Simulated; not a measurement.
Space group I4/mmm (No. 139). a = 4.035 Å, b = 4.035 Å, c = 8.136 Å, α = 90.00°, β = 90.00°, γ = 90.00°
```json
{"atom": "Li", "site": "2a", "symmetry": "4/mmm", "x": "0.0000", "y": "0.0000", "z": "0.0000"}
{"atom": "Ag", "site": "4d", "symmetry": "-4m2", "x": "0.0000", "y": "0.5000", "z": "0.2500"}
{"atom": "Ag", "site": "2b", "symmetry": "4/mmm", "x": "0.5000", "y": "0.5000", "z": "0.0000"}
```

Equation of state of this LiAg3 structure (not necessarily the ground state), with shape and atoms relaxed at each volume where symmetry leaves them free. It has no gap at any of these volumes. The calculation used an electronic-structure code, DFT r2SCAN, scalar-relativistic, plane waves, PAW.

Plane waves to 500 eV, a k mesh through Γ of 14×14×14 on the computed 4-atom cell and Gaussian smearing (0.10 eV); no spin polarisation.

```json
{"V (Å³/atom)": "15.563", "E − E(largest V) (meV/atom)": "3.62", "P (GPa)": "5.60"}
{"V (Å³/atom)": "16.060", "E − E(largest V) (meV/atom)": "-8.78", "P (GPa)": "2.53"}
{"V (Å³/atom)": "16.557", "E − E(largest V) (meV/atom)": "-12.53", "P (GPa)": "0.00"}
{"V (Å³/atom)": "17.054", "E − E(largest V) (meV/atom)": "-9.17", "P (GPa)": "-2.07"}
{"V (Å³/atom)": "17.550", "E − E(largest V) (meV/atom)": "0.00", "P (GPa)": "-3.77"}
```

Problem. Fit a third-order Birch–Murnaghan equation to E(V).

Solution. V0 = 16.55 Å³/atom, B0 = 76 GPa, B0' = 5.6.

Cost: 5 runs of about 9.9 core-minutes in all, on Intel Xeon 6975P-C (Granite Rapids) (shared hosts).